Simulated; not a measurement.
# YIn3: what symmetry allows forces and stress to be

```
CELL_PARAMETERS angstrom
4.38762 0.00000 0.00000
0.00000 4.45662 0.00000
0.00000 0.00000 4.45662
ATOMIC_POSITIONS crystal
Y 0.00694 0.00000 0.00000
In 0.98928 0.50000 0.50000
In 0.50189 0.00000 0.50000
In 0.50189 0.50000 0.00000
```

Method: DFT PBE, scalar-relativistic, plane waves, PAW.

Cutoff 420 eV; k points 8×8×8 on the computed 4-atom cell (Γ-centred); Gaussian smearing, width 0.10 eV; no spin polarisation.

This distorted cell has space group P4mm, with 8 operations.

Problem. Without a calculation: in which directions can each atom feel a force?

Solution. A force must be left unchanged by every operation that keeps its atom in place, so it lies in the space that those operations leave fixed. Atoms that the group maps onto each other feel forces of one size.
```tsv
atom	site symmetry	operations at the site	equivalent to atom	allowed force (Cartesian)
Y1	4mm	8	1	along (1.00, 0.00, 0.00)
In2	4mm	8	2	along (1.00, 0.00, 0.00)
In3	2mm.	4	3	along (1.00, 0.00, 0.00)
In4	2mm.	4	3	along (1.00, 0.00, 0.00)
```

That leaves 3 independent force components of 12, tied by 1 condition that the forces sum to zero, so 2 remain. A relaxation in this cell that keeps the symmetry moves the atoms in these directions alone.

Problem. And the stress tensor?

Solution. It must be invariant under the point group, which leaves 2 independent components: yz, xz, xy vanish; yy = zz.

Problem. Do the computed values obey this?

Solution. Yes. Forces (eV/Å):
```
Y1  -0.182  0.000  0.000
In2  0.273  0.000  0.000
In3 -0.045  0.000  0.000
In4 -0.045  0.000  0.000
```

Stress (GPa, compression positive, xx yy zz yz xz xy): 12.09 10.78 10.78 0.00 0.00 0.00. The program imposes the same operations on density, forces and stress, so this confirms the analysis and is no independent test of the calculation.

The PBE single point behind this (4 atoms in its input) needed 18 s of wall time on one thread (processor not recorded). Command: `dft run input.yaml --threads 1 --pin off --max-ram 1331MiB --backend cpu --events-out ev --progress --plain --runs-dir out`. The program was a development build.
